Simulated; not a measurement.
The system is CaMn2P2.

```
Mn Ca P
1.0
     3.79455    0.00000    0.00000
    -1.89728    3.28618    0.00000
     0.00000    0.00000    6.78174
Mn Ca P
2 1 2
Cartesian
  1.8973 1.0954 2.5998
  0.0000 2.1908 4.1820
  0.0000 0.0000 0.0000
  0.0000 2.1908 1.9124
  1.8973 1.0954 4.8693
```

The cell is a database's computed one.

| Item | Value |
| --- | --- |
| Program | unnamed code |
| Task | relaxation of cell and atoms |
| Functional | PBEsol |
| Dispersion | D4 |
| Potentials or basis | built-in PAW |
| Cutoff | 420 eV (not typed: the program's choice for these potentials) |
| k mesh | 8 × 8 × 4 |
| Occupations | fermi-dirac, width 0.05 eV |
| Spin | collinear spin, ferromagnetic start |
| Starting moments | [4.0, 4.0, 0.0, 0.0, 0.0] μB |

At the start: volume 16.91 Å³/atom.

Question: Where does the relaxation end?

Answer: It ends after 6 steps and the volume is 15.83 Å³/atom (-6.4 %); space group P-3m1 (No. 164, to 0.05 Å); moment 3.35 μB per cell.

The path:
```tsv
step	energy change (eV)	largest force (eV/Å)	volume (Å³)
1	0.0000	0.3092	84.57
2	-0.0944	0.4756	79.22
3	-0.1204	0.1162	79.10
4	-0.1222	0.0302	79.19
5	-0.1224	0.0037	79.15
6	-0.1217	0.0037	79.15
```

Final structure:
```cif
data_structure
_symmetry_space_group_name_H-M 'P 1'
_symmetry_Int_Tables_number 1
_cell_length_a 3.7095
_cell_length_b 3.7095
_cell_length_c 6.6419
_cell_angle_alpha 90.000
_cell_angle_beta 90.000
_cell_angle_gamma 120.000
_cell_volume 79.15
loop_
_atom_site_label
_atom_site_type_symbol
_atom_site_fract_x
_atom_site_fract_y
_atom_site_fract_z
_atom_site_occupancy
Mn1 Mn 0.66667 0.33333 0.38321 1
Mn2 Mn 0.33333 0.66667 0.61679 1
Ca1 Ca 0.00000 0.00000 0.00000 1
P1 P 0.33333 0.66667 0.28169 1
P2 P 0.66667 0.33333 0.71831 1
```

Caveat: the plane-wave basis is chosen anew once the cell has moved, so the energies of steps on either side of that aren't comparable; only a ferromagnetic start was run, and an antiferromagnetic order may lie lower in energy; the PAW data sets come from PBE, with cores solved anew for the run's functional, which leaves a small shift of forces and pressure.

Run time: the PBEsol+D4 cell relaxation behind this (5 atoms in its input) took 78 s on 2 threads of Intel Xeon at 2.5 GHz (Skylake/Cascade Lake), with a peak memory of 0.52 GiB. Command: `dft run input.yaml --threads 2 --pin off --max-ram 5632MiB --backend cpu --events-out ev --progress --plain --runs-dir out`. The host was shared, so the time is rough. The program was a development build.
